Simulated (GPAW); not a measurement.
# Cu3N (Pm-3m) in GPAW: reference runs

Aim: a first look at Cu3N with PBE, on the cell as given and on a disturbed one.

Program: GPAW 26.7.0. These are calculated values, not measurements. Logs are shortened: lines on timing, memory, paths and dates and some standing lists are left out, and cuts for length are marked. The log counts tension as positive stress, the text compression.

## (1) Starting point

Symmetry: Pm-3m, No. 221, cubic system. Conventional cell: a = 3.807 Å, b = 3.807 Å, c = 3.807 Å, α = 90.00°, β = 90.00°, γ = 90.00°. Cu (site symmetry 4/mmm) is surrounded by 2 N at 1.90 Å. N (site symmetry m-3m) is surrounded by 6 Cu at 1.90 Å.

## (2) Single point, PBE

The input, run.py:

```python
from ase import Atoms
from ase.dft.bandgap import bandgap
from ase.io import write
from ase.units import GPa
from gpaw import GPAW, PW

atoms = Atoms(['Cu', 'Cu', 'Cu', 'N'],
              cell=[[3.807, 0.0, 0.0],
                    [0.0, 3.807, 0.0],
                    [0.0, 0.0, 3.807]],
              scaled_positions=[[0.0, 0.0, 0.5],
                                [0.0, 0.5, 0.0],
                                [0.5, 0.0, 0.0],
                                [0.0, 0.0, 0.0]],
              pbc=True)

calc = GPAW(mode=PW(800),
            xc='PBE',
            kpts={'size': (7, 7, 7), 'gamma': True},
            occupations={'name': 'fermi-dirac', 'width': 0.05},
            nbands=37,
            convergence={'density': 1e-05, 'energy': 1e-05},
            maxiter=150,
            txt='gpaw.txt')
atoms.calc = calc
energy = atoms.get_potential_energy()
forces = atoms.get_forces()
stress = atoms.get_stress()
calc.write('gs.gpw')
write('result.traj', atoms)
print(f'Energy: {energy:.6f} eV')
print('Forces (eV/A):')
print(forces.round(4))
print('Stress (GPa):', (stress / GPa).round(3))
print('Fermi level:', round(calc.get_fermi_level(), 4), 'eV')
print(f'Gap: {bandgap(calc)[0]:.4f} eV, direct: {bandgap(calc, direct=True)[0]:.4f} eV')
```

Potentials or basis: GPAW PAW data sets (gpaw-data 1.2.1), pw.

Launch:

```
$ OMP_NUM_THREADS=1 python run.py
```

gpaw.txt:

```text
__  _  _
 | _ |_)|_||  |
 |__||  | ||/\| - 26.7.0

Input parameters:
  mode=PW(ecut=800.0),
  convergence={'density': 1e-05, 'energy': 1e-05},
  kpts=MonkhorstPack(size=(7, 7, 7), gamma=True),
  maxiter=150,
  nbands=37,
  occupations=Occupations(name='fermi-dirac', width=0.05),
  xc=XC(name='PBE')

Diagonalizing LCAO Hamiltonian
Converting LCAO to pw mode
   .--------.
  /|        |
 * |        |
 | |        |
 | |        |
 Cu.--------.
 |Cu       /
 N---Cu---*

Atoms  # Å, Bohr magnetons
|   | symbol |        x |        y |        z |    initial magnetic moments |
|---|--------|----------|----------|----------|-----------------------------|
| 0 |     Cu | 0.000000 | 0.000000 | 1.903500 | ( 0.0000,  0.0000,  0.0000) |
| 1 |     Cu | 0.000000 | 1.903500 | 0.000000 | ( 0.0000,  0.0000,  0.0000) |
| 2 |     Cu | 1.903500 | 0.000000 | 0.000000 | ( 0.0000,  0.0000,  0.0000) |
| 3 |      N | 0.000000 | 0.000000 | 0.000000 | ( 0.0000,  0.0000,  0.0000) |

Unit cell  # Å
| periodic |        x |        y |        z |  lengths |    angles |
|----------|----------|----------|----------|----------|-----------|
|      yes | 3.807000 | 0.000000 | 0.000000 | 3.807000 | 90.000000 |
|      yes | 0.000000 | 3.807000 | 0.000000 | 3.807000 | 90.000000 |
|      yes | 0.000000 | 0.000000 | 3.807000 | 3.807000 | 90.000000 |

Number of symmetries: 48
Symmetry operations  # r_c * U_cc + t_c -> r_c
|    | kind |            matrix            |
|----|------|------------------------------|
|  0 |  E   |  1, 0, 0,  0, 1, 0,  0, 0, 1 |
|  1 |  σ   |  1, 0, 0,  0, 1, 0,  0, 0,-1 |
|  2 |  σ   |  1, 0, 0,  0, 0, 1,  0, 1, 0 |
|  3 |  C4  |  1, 0, 0,  0, 0, 1,  0,-1, 0 |
|  4 |  C4  |  1, 0, 0,  0, 0,-1,  0, 1, 0 |
|  5 |  σ   |  1, 0, 0,  0, 0,-1,  0,-1, 0 |
|  6 |  σ   |  1, 0, 0,  0,-1, 0,  0, 0, 1 |
|  7 |  C2  |  1, 0, 0,  0,-1, 0,  0, 0,-1 |
|  8 |  σ   |  0, 1, 0,  1, 0, 0,  0, 0, 1 |
|  9 |  C2  |  0, 1, 0,  1, 0, 0,  0, 0,-1 |
| 10 |  C3  |  0, 1, 0,  0, 0, 1,  1, 0, 0 |
| 11 |  S6  |  0, 1, 0,  0, 0, 1, -1, 0, 0 |
| 12 |  S6  |  0, 1, 0,  0, 0,-1,  1, 0, 0 |
| 13 |  C3  |  0, 1, 0,  0, 0,-1, -1, 0, 0 |
| 14 |  C4  |  0, 1, 0, -1, 0, 0,  0, 0, 1 |
| 15 |  S4  |  0, 1, 0, -1, 0, 0,  0, 0,-1 |
| 16 |  C3  |  0, 0, 1,  1, 0, 0,  0, 1, 0 |
| 17 |  S6  |  0, 0, 1,  1, 0, 0,  0,-1, 0 |
| 18 |  σ   |  0, 0, 1,  0, 1, 0,  1, 0, 0 |
| 19 |  C4  |  0, 0, 1,  0, 1, 0, -1, 0, 0 |
| 20 |  C2  |  0, 0, 1,  0,-1, 0,  1, 0, 0 |
| 21 |  S4  |  0, 0, 1,  0,-1, 0, -1, 0, 0 |
| 22 |  S6  |  0, 0, 1, -1, 0, 0,  0, 1, 0 |
| 23 |  C3  |  0, 0, 1, -1, 0, 0,  0,-1, 0 |
| 24 |  S6  |  0, 0,-1,  1, 0, 0,  0, 1, 0 |
| 25 |  C3  |  0, 0,-1,  1, 0, 0,  0,-1, 0 |
| 26 |  C4  |  0, 0,-1,  0, 1, 0,  1, 0, 0 |
| 27 |  σ   |  0, 0,-1,  0, 1, 0, -1, 0, 0 |
| 28 |  S4  |  0, 0,-1,  0,-1, 0,  1, 0, 0 |
| 29 |  C2  |  0, 0,-1,  0,-1, 0, -1, 0, 0 |
| 30 |  C3  |  0, 0,-1, -1, 0, 0,  0, 1, 0 |
| 31 |  S6  |  0, 0,-1, -1, 0, 0,  0,-1, 0 |
| 32 |  C4  |  0,-1, 0,  1, 0, 0,  0, 0, 1 |
| 33 |  S4  |  0,-1, 0,  1, 0, 0,  0, 0,-1 |
| 34 |  S6  |  0,-1, 0,  0, 0, 1,  1, 0, 0 |
| 35 |  C3  |  0,-1, 0,  0, 0, 1, -1, 0, 0 |
| 36 |  C3  |  0,-1, 0,  0, 0,-1,  1, 0, 0 |
| 37 |  S6  |  0,-1, 0,  0, 0,-1, -1, 0, 0 |
| 38 |  σ   |  0,-1, 0, -1, 0, 0,  0, 0, 1 |
| 39 |  C2  |  0,-1, 0, -1, 0, 0,  0, 0,-1 |
| 40 |  σ   | -1, 0, 0,  0, 1, 0,  0, 0, 1 |
| 41 |  C2  | -1, 0, 0,  0, 1, 0,  0, 0,-1 |
| 42 |  C2  | -1, 0, 0,  0, 0, 1,  0, 1, 0 |
| 43 |  S4  | -1, 0, 0,  0, 0, 1,  0,-1, 0 |
| 44 |  S4  | -1, 0, 0,  0, 0,-1,  0, 1, 0 |
| 45 |  C2  | -1, 0, 0,  0, 0,-1,  0,-1, 0 |
| 46 |  C2  | -1, 0, 0,  0,-1, 0,  0, 0, 1 |
| 47 |  i   | -1, 0, 0,  0,-1, 0,  0, 0,-1 |

BZ-sampling:
  Number of BZ points: 343
  Number of IBZ points: 20

  Monkhorst-Pack size: [7, 7, 7]
  Monkhorst-Pack shift: [0, 0, 0]

K-points  # in reciprocal-cell coordinates
|     |                                coordinates |     weight |
|-----|--------------------------------------------|------------|
|   0 | (  0.00000000,   0.00000000,   0.00000000) | 0.00291545 |
|   1 | (  0.14285714,   0.00000000,   0.00000000) | 0.01749271 |
|   2 | (  0.14285714,   0.14285714,   0.00000000) | 0.03498542 |
|   3 | (  0.14285714,   0.14285714,   0.14285714) | 0.02332362 |
|   4 | (  0.28571429,   0.00000000,   0.00000000) | 0.01749271 |
|   5 | (  0.28571429,   0.14285714,   0.00000000) | 0.06997085 |
|   6 | (  0.28571429,   0.14285714,   0.14285714) | 0.06997085 |
|   7 | (  0.28571429,   0.28571429,   0.00000000) | 0.03498542 |
|   8 | (  0.28571429,   0.28571429,   0.14285714) | 0.06997085 |
|   9 | (  0.28571429,   0.28571429,   0.28571429) | 0.02332362 |
| ... |                                            |            |
|  19 | (  0.42857143,   0.42857143,   0.42857143) | 0.02332362 |

Plane wave coefficients: 2897
Cutoff: 800.0 eV

Spin-components: 1 (collinear spins)
Bands:           37
Projectors:      23
Spin-degeneracy: 2
Datatype:        complex128

Parallelization:
  kpt:    1
  domain: 1
  band:   1

Density:
  Valence electrons: 38.0
  Components: 1
  Grid points: [25 25 25]
  Charge: 0.0  # |e|

Potential:
  Grid points: [25 25 25]

species:
  Cu:
    name:    Copper
    Z:       29.0
    valence: 11
    core:    18
    charge:  0.0  # [|e|]
    compensation charges:
      type: gauss
      rc: 0.33  # [Å]
      lmax: 2
    cutoffs:
      filter: 2.06  # [Å]
      core: 2.43  # [Å]
    projectors
    | kind |    occ | energy [eV] | rcut [Å] |
    |------|--------|-------------|----------|
    |   4s |  1.000 |      -4.609 |    1.164 |
    |   4p |  0.000 |      -0.698 |    1.164 |
    |   3d | 10.000 |      -5.039 |    1.058 |
    |    s |        |      22.603 |    1.164 |
    |    p |        |      26.513 |    1.164 |
    |    d |        |      22.172 |    1.058 |

    Using partial waves for Cu as LCAO basis

  N:
    name:    Nitrogen
    Z:       7.0
    valence: 5
    core:    2
    charge:  0.0  # [|e|]
    compensation charges:
      type: gauss
      rc: 0.18  # [Å]
      lmax: 2
    cutoffs:
      filter: 1.11  # [Å]
      core: 0.96  # [Å]
    projectors
    | kind |    occ | energy [eV] | rcut [Å] |
    |------|--------|-------------|----------|
    |   2s |  2.000 |     -18.583 |    0.603 |
    |   2p |  3.000 |      -7.089 |    0.529 |
    |    s |        |       8.629 |    0.603 |
    |    p |        |      20.123 |    0.529 |
    |    d |        |       0.000 |    0.577 |

    Using partial waves for N as LCAO basis

Reference energy: -136546.077028  # eV

eigensolver:
  PPCG
  Converge bands: occupied
  niter=2

density mixing:
  MSR1-Mixer
  Pratt-step length: 0.05
  Maximum mixing coefficient: 0.75
  Old densities: 10
  SVD Regularization: 0.005
  Good broyden scale: 1.0
  Trust region scale: 1.0
  Backstep threshold: 4.0
  History deletion threshold: 6.0
  Fourier metric: weight=20.0, sigma=0.015

occupation numbers:
  Fermi-Dirac:
    width: 0.0500  # eV

poisson solver:
  ecut: 6400.0  # eV

xc functional:
  name: PBE with 2 nearest neighbor stencil

convergence criteria:
- Maximum integral of absolute [dens]ity change: 1e-05 electrons / valence electron
- Maximum [total energy] change in last 3 cyles: 1e-05 eV / valence electron
- Maximum integral of absolute [eigenst]ate change: 4e-08 eV^2 / valence electron
maximum number of iterations: 150

SCF iterations
|iter     | |      energy | eigst |  dens |
|---------|-|-------------|-------|-------|
|iter:   1| |  -22.739497 | +0.38 |       |
|iter:   2| |  -21.002321 | -1.66 | -0.92 |
|iter:   3| |  -18.326226 | -1.21 | -1.04 |
|iter:   4| |  -18.284002 | -3.19 | -1.76 |
|iter:   5| |  -18.258190 | -3.44 | -1.90 |
|iter:   6| |  -18.254339 | -4.28 | -2.38 |
|iter:   7| |  -18.254312 | -5.70 | -3.23 |
|iter:   8| |  -18.254312c| -5.90 | -3.59 |
|iter:   9| |  -18.254312c| -8.00c| -4.43 |
|iter:  10| |  -18.254312c| -7.48c| -4.74 |
|iter:  11| |  -18.254312c| -8.47c| -5.77c|

Converged in 11 steps
Energy contributions relative to reference atoms: (reference = -136546.077028)

Energy contributions:
  Kinetic:         -17.884262
  Coulomb:          10.626608
  Zero:              0.330919
  External:          0.000000
  Xc:              -11.327573
  Entropy:          -0.000008
  Spinorbit:         0.000000
  ----------------------------
  Free energy:     -18.254317
  Extrapolated:    -18.254312

dipole moment: (-25.929064, -25.929064, -25.929064)  # |e|*Ang

Fermi level: 5.794
Eigenvalues  # (at kpt = [0.000, 0.000, 0.000])
| band index |      eig [eV] | occ [0-2] |
|------------|---------------|-----------|
|          0 |       -11.323 |     2.000 |
|        ... |               |           |
|         11 |         2.977 |     2.000 |
|         12 |         3.167 |     2.000 |
|         13 |         3.167 |     2.000 |
|         14 |         3.167 |     2.000 |
|         15 |         3.692 |     2.000 |
|         16 |         3.692 |     2.000 |
[... 8 lines left out ...]
|         25 |        17.821 |     0.000 |
|         26 |        17.821 |     0.000 |
|        ... |               |           |
|         36 |        25.112 |     0.000 |

Gap: 0.981 eV
Transition (v -> c):
  (s=0, k=19, n=18, [0.43, 0.43, 0.43]) -> (s=0, k=16, n=19, [0.43, 0.43, 0.00])
Direct/indirect transitions are different
Direct gap: 1.369 eV
Transition at: (s=0, k=18, n=18, [0.43, 0.43, 0.29])

Forces  # eV/Ang
|        x |        y |       z |
|----------|----------|---------|
|  0.00000 |  0.00000 | 0.00000 |  # Cu   0
| -0.00000 |  0.00000 | 0.00000 |  # Cu   1
|  0.00000 | -0.00000 | 0.00000 |  # Cu   2
|  0.00000 |  0.00000 | 0.00000 |  # N    3

Stress tensor  # eV/Ang^3
|         x |         y |         z |
|-----------|-----------|-----------|
| -0.020827 | -0.000000 |  0.000000 |
| -0.000000 | -0.020827 |  0.000000 |
|  0.000000 |  0.000000 | -0.020827 |

# Writing to gs.gpw (mode='')
```

It took 38 s on 1 thread of Arm Neoverse V1, shared host; peak memory 0.2 GiB.

What came out:

```
Free energy            : -18.2543 eV
Pressure               : 3.3 GPa
Band gap on the k mesh : 0.98 eV, indirect (least direct gap 1.37 eV)
```

Levels at points of the mesh, in eV from the valence-band top:
```csv
k point,band 17,band 18,band 19,band 20,band 21,band 22
"(0.00, 0.00, 0.00)",-1.59,-1.59,-1.54,1.27,5.56,5.56
```

Caveat: with these Cu and Au data sets, volumes or pressures lay over 1.5 % or 2 GPa off other programs in two to four cells of ten; an odd mesh through Γ misses points on the zone boundary, where band edges often lie.

## (3) Single point, PBE (atoms moved at random, drawn with an rms of 0.05 Å)

Changes to run.py since step 2:

```diff
@@ -1,4 +1,3 @@
-from ase import Atoms
 from ase.dft.bandgap import bandgap
-from ase.io import write
+from ase.io import read, write
 from ase.units import GPa
@@ -6,11 +5,3 @@
 
-atoms = Atoms(['Cu', 'Cu', 'Cu', 'N'],
-              cell=[[3.807, 0.0, 0.0],
-                    [0.0, 3.807, 0.0],
-                    [0.0, 0.0, 3.807]],
-              scaled_positions=[[0.0, 0.0, 0.5],
-                                [0.0, 0.5, 0.0],
-                                [0.5, 0.0, 0.0],
-                                [0.0, 0.0, 0.0]],
-              pbc=True)
+atoms = read('POSCAR')
```

The input, POSCAR:

```
Cu3N
1.0
    3.8070000000      0.0000000000      0.0000000000
    0.0000000000      3.8070000000      0.0000000000
    0.0000000000      0.0000000000      3.8070000000
Cu N
3 1
Direct
    0.0049240000      0.0025150000      0.4969530000
   -0.0065640000      0.4981230000      0.0003500000
    0.5002180000      0.0021830000     -0.0067080000
   -0.0033280000      0.0021790000      0.0124770000
```

Potentials or basis: GPAW PAW data sets (gpaw-data 1.2.1), pw.

Launch:

```
$ OMP_NUM_THREADS=1 python run.py
```

gpaw.txt:

```text
__  _  _
 | _ |_)|_||  |
 |__||  | ||/\| - 26.7.0

Input parameters:
  mode=PW(ecut=800.0),
  convergence={'density': 1e-05, 'energy': 1e-05},
  kpts=MonkhorstPack(size=(7, 7, 7), gamma=True),
  maxiter=150,
  nbands=37,
  occupations=Occupations(name='fermi-dirac', width=0.05),
  xc=XC(name='PBE')

Diagonalizing LCAO Hamiltonian
Converting LCAO to pw mode
   .--------.
  /|        |
 * |  Cu    |
 | |        |
 | |        |
 Cu.--------.
 |/        Cu
 *--------N

Atoms  # Å, Bohr magnetons
|   | symbol |         x |        y |         z |    initial magnetic moments |
|---|--------|-----------|----------|-----------|-----------------------------|
| 0 |     Cu |  0.018746 | 0.009575 |  1.891900 | ( 0.0000,  0.0000,  0.0000) |
| 1 |     Cu | -0.024989 | 1.896354 |  0.001332 | ( 0.0000,  0.0000,  0.0000) |
| 2 |     Cu |  1.904330 | 0.008311 | -0.025537 | ( 0.0000,  0.0000,  0.0000) |
| 3 |      N | -0.012670 | 0.008295 |  0.047500 | ( 0.0000,  0.0000,  0.0000) |

Unit cell  # Å
| periodic |        x |        y |        z |  lengths |    angles |
|----------|----------|----------|----------|----------|-----------|
|      yes | 3.807000 | 0.000000 | 0.000000 | 3.807000 | 90.000000 |
|      yes | 0.000000 | 3.807000 | 0.000000 | 3.807000 | 90.000000 |
|      yes | 0.000000 | 0.000000 | 3.807000 | 3.807000 | 90.000000 |

Number of symmetries: 1
Symmetry operations  # r_c * U_cc + t_c -> r_c
|   | kind |            matrix            |
|---|------|------------------------------|
| 0 |  E   |  1, 0, 0,  0, 1, 0,  0, 0, 1 |

BZ-sampling:
[... 135 lines left out ...]
|iter:   3| |  -18.287272 | -1.21 | -1.04 |
|iter:   4| |  -18.245270 | -3.19 | -1.76 |
|iter:   5| |  -18.219668 | -3.34 | -1.89 |
|iter:   6| |  -18.216325 | -3.92 | -2.36 |
|iter:   7| |  -18.215420 | -4.70 | -2.88 |
|iter:   8| |  -18.215408 | -6.11 | -3.32 |
|iter:   9| |  -18.215410c| -5.95 | -3.59 |
|iter:  10| |  -18.215410c| -7.25 | -4.25 |
|iter:  11| |  -18.215410c| -7.82c| -4.39 |
|iter:  12| |  -18.215410c| -7.91c| -4.81 |
|iter:  13| |  -18.215410c| -8.61c| -5.78c|

Converged in 13 steps
Energy contributions relative to reference atoms: (reference = -136546.077028)

Energy contributions:
  Kinetic:         -17.624606
  Coulomb:          10.420265
  Zero:              0.331527
  External:          0.000000
  Xc:              -11.342592
  Entropy:          -0.000008
  Spinorbit:         0.000000
  ----------------------------
  Free energy:     -18.215414
  Extrapolated:    -18.215410

dipole moment: (9.162075, -25.622771, -8.860426)  # |e|*Ang

Fermi level: 5.791
Eigenvalues  # (at kpt = [0.000, 0.000, 0.000])
| band index |      eig [eV] | occ [0-2] |
|------------|---------------|-----------|
|          0 |       -11.326 |     2.000 |
|        ... |               |           |
|         11 |         3.020 |     2.000 |
|         12 |         3.159 |     2.000 |
|         13 |         3.166 |     2.000 |
|         14 |         3.167 |     2.000 |
|         15 |         3.684 |     2.000 |
|         16 |         3.685 |     2.000 |
[... 8 lines left out ...]
|         25 |        17.807 |     0.000 |
|         26 |        17.818 |     0.000 |
|        ... |               |           |
|         36 |        25.168 |     0.000 |

Gap: 0.971 eV
Transition (v -> c):
  (s=0, k=129, n=18, [0.43, -0.43, 0.43]) -> (s=0, k=150, n=19, [0.43, 0.00, 0.43])
Direct/indirect transitions are different
Direct gap: 1.361 eV
Transition at: (s=0, k=80, n=18, [0.29, -0.43, 0.43])

Forces  # eV/Ang
|        x |        y |        z |
|----------|----------|----------|
| -0.02714 | -0.03099 |  1.13026 |  # Cu   0
|  0.04561 |  0.35078 | -0.02186 |  # Cu   1
| -0.26743 | -0.02918 |  0.02650 |  # Cu   2
|  0.24951 | -0.29099 | -1.13465 |  # N    3

Stress tensor  # eV/Ang^3
|         x |         y |         z |
|-----------|-----------|-----------|
| -0.020474 | -0.000016 | -0.000997 |
| -0.000016 | -0.020940 |  0.000260 |
| -0.000997 |  0.000260 | -0.026712 |

# Writing to gs.gpw (mode='')
```

stdout:

```text
Energy: -18.215410 eV
Forces (eV/A):
[[-0.0271 -0.031   1.1303]
 [ 0.0456  0.3508 -0.0219]
 [-0.2674 -0.0292  0.0265]
 [ 0.2495 -0.291  -1.1346]]
Stress (GPa): [-3.280e+00 -3.355e+00 -4.280e+00  4.200e-02 -1.600e-01 -3.000e-03]
Fermi level: 5.7905 eV
Gap: 0.9712 eV, direct: 1.3605 eV
```

It took 5.8 min on 1 thread of Arm Neoverse V1, shared host; peak memory 0.56 GiB.

Results:

```
Free energy            : -18.2154 eV
Pressure               : 3.6 GPa
Largest force          : 1.198 eV/Å
Band gap on the k mesh : 0.97 eV, indirect (least direct gap 1.36 eV)
```

Forces in eV/Å, atoms in the order of the input:
```
Cu  -0.027 -0.031  1.130
Cu   0.046  0.351 -0.022
Cu  -0.267 -0.029  0.026
N    0.250 -0.291 -1.135
```

Levels at points of the mesh, in eV from the valence-band top:
| k point | band 15 | band 16 | band 17 | band 18 | band 19 | band 20 | band 21 | band 22 | band 23 | band 24 |
| --- | --- | --- | --- | --- | --- | --- | --- | --- | --- | --- |
| (0.00, 0.00, 0.00) | -2.12 | -1.60 | -1.60 | -1.59 | -1.55 | 1.25 | 5.51 | 5.56 | 6.87 | 6.87 |

Caveat: with these Cu and Au data sets, volumes or pressures lay over 1.5 % or 2 GPa off other programs in two to four cells of ten; an odd mesh through Γ misses points on the zone boundary, where band edges often lie.

(Part 1 of 2 ends here.)
